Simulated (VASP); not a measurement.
Input of a VASP 6.6.1 run:

INCAR

```
SYSTEM = FePt3
PREC = Accurate
ENCUT = 520
EDIFF = 1E-7
ISMEAR = -1
SIGMA = 0.05
LREAL = .FALSE.
LASPH = .TRUE.
NELM = 150
ALGO = Normal
ISIF = 2
LWAVE = .FALSE.
LCHARG = .FALSE.
ISPIN = 2
MAGMOM = 5.6 -5.6 0 0 0 0 0 0
LORBIT = 11
LMAXMIX = 4
GGA = PS
NBANDS = 52
ISYM = 0
```

File KPOINTS:

```
regular mesh
0
G
  3 6 6
  0 0 0
```

The input POSCAR:

```
FePt3
1.0
    7.7280000000      0.0000000000      0.0000000000
    0.0000000000      3.8640000000      0.0000000000
    0.0000000000      0.0000000000      3.8640000000
Fe Pt
2 6
Direct
    0.0000000000      0.0000000000      0.0000000000
    0.5000000000      0.0000000000      0.0000000000
    0.0000000000      0.5000000000      0.5000000000
    0.5000000000      0.5000000000      0.5000000000
    0.2500000000      0.0000000000      0.5000000000
    0.7500000000      0.0000000000      0.5000000000
    0.2500000000      0.5000000000      0.0000000000
    0.7500000000      0.5000000000      0.0000000000
```

Potentials or basis: VASP PAW PBE potentials, release 64 (Fe, Pt).

Launch:

```sh
$ cat potpaw_PBE.64/Fe/POTCAR potpaw_PBE.64/Pt/POTCAR > POTCAR
$ mpirun -np 1 vasp_std > vasp.out
```

(1) Predict the net moment.

(2) Predict the site moments.

(3) Predict the pressure.

## Answers

(1) 0.00 μB per cell.

(2) Fe +3.24, -3.24; Pt +0.14, -0.14, +0.00 μB.

(3) -2.2 GPa.

Caveat: the PAW data sets were made with another functional, which shifts forces and pressure a little.

Timing: the PBEsol single point behind this (8 atoms in its input) took 18 min of wall time on one MPI rank of AMD EPYC 7R13 (Zen 3). The host was shared, so the time is rough.
